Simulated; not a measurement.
Runs of the program on Si. The structure is hexagonal, space group P6/mmm (No. 191). Conventional cell: a = 2.621 Å, b = 2.621 Å, c = 2.466 Å, α = 90.00°, β = 90.00°, γ = 120.00°. Si (site symmetry 6/mmm) is surrounded by 8 Si at 2.47 to 2.62 Å. This isn't the form of Si at room conditions, which is diamond.

```tsv
level	gap on the mesh (eV)	pressure (GPa)	relaxed volume (Å³/atom)
revPBE+D3(BJ)	none	0.0	(a)
PBEsol+D4	none	0.0	14.40
RPBE+D4	none	0.0	14.08
revPBE+D4	none	0.0	(b)
RPBE+D3(BJ)	none	0.0	12.57
PBEsol+D3(BJ)	none	0.0	14.22
```

Alike in all rows: task relaxation of cell and atoms; potentials or basis built-in PAW; no spin polarisation; cell relaxed; k mesh 12 × 12 × 11; cutoff (eV) 420; smearing fermi-dirac 0.05 eV.

Fill in the values left out.

(a) 14.06; (b) 14.17.

Caveats: the plane-wave basis is chosen anew once the cell has moved, so the energies of steps on either side of that aren't comparable; pairwise dispersion overbinds metals, which lowers pressure and volume; the PAW data sets come from PBE, with cores solved anew for the run's functional, which leaves a small shift of forces and pressure.

A gap of «none» marks a metal or a gap under the smearing width.

Runs at the PBE level aren't shown here.

Wall times: PBEsol+D3(BJ) cell relaxation, 2.4 s; revPBE+D3(BJ) cell relaxation, 2.4 s; RPBE+D3(BJ) cell relaxation, 2.5 s; PBEsol+D4 cell relaxation, 2.9 s; RPBE+D4 cell relaxation, 2.9 s; revPBE+D4 cell relaxation, 3 s. They ran on 2 threads of Arm Neoverse V2. This isn't a like-for-like benchmark. The hosts were shared, and the program was a development build.
